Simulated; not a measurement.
**BaGe₂**

```
Ba Ge
1.0
    -2.37750    2.37750    7.36550
     2.37750   -2.37750    7.36550
     2.37750    2.37750   -7.36550
Ba Ge
2 4
Direct
  0.00000 0.00000 0.00000
  0.75000 0.25000 0.50000
  0.41500 0.41500 0.00000
  0.16500 0.66500 0.50000
  0.33500 0.83500 0.50000
  0.58500 0.58500 0.00000
```

Atom numbers follow the list: Ba1, Ba2, Ge3, Ge4, Ge5, Ge6.

The cell is COD entry 7221211, as deposited and not checked against the literature; nothing was relaxed.

Spin–orbit coupling is left out, though it moves levels of the heavy atoms by tenths of an eV or more.

Methods: DFT, PBE, all-electron LAPW, scalar-relativistic; DFT, PBE, PAW with the program's default frozen-core files, scalar-relativistic.

For LAPW: a Γ-centred 10×10×10 k mesh, Fermi–Dirac smearing of 0.03 eV, basis error target 1 meV/atom, no spin polarisation. PAW takes a cutoff of 420 eV at this cell. The runs share mesh, smearing and spin set-up. Values come from LAPW unless marked.

```yaml
Band_gap: "none: bands cross the Fermi level, a metal"
Volume_per_atom: 27.76 Å³
```

(1) Predict this quantity. Pressure at this cell.

(2) Predict this quantity. Löwdin charges (with 0.80 e of the cell spilling out of the atomic basis, so their sizes and signs hang on that basis).

(3) Give the computed value. Largest force.

(4) Predict this quantity. Bader charges (from the PAW run).

(5) Predict this quantity. Stress xx, yy, zz (compression positive).

(6) Give the computed value. Density of states at the Fermi level (0.2 eV bin).

Results:

(1) 1.35 GPa.

(2) Ba1 1.74, Ge3 -0.67 e.

(3) 0.239 eV/Å on Ge6.

(4) Ba1 +1.16, Ge3 -0.58 e.

(5) 1.54, 1.54, 0.96 GPa.

(6) 2.48 states/eV per cell.

Timing: of two timed runs behind this (inputs of 6 atoms), the shorter needed 73 s of wall time and the longer 6.2 min, on 2 threads (processor not recorded). Launch command: `dft run input.yaml --threads 2 --pin off --max-ram 6144MiB --backend cpu --events-out ev --progress --plain --runs-dir out`. The program was a development build.
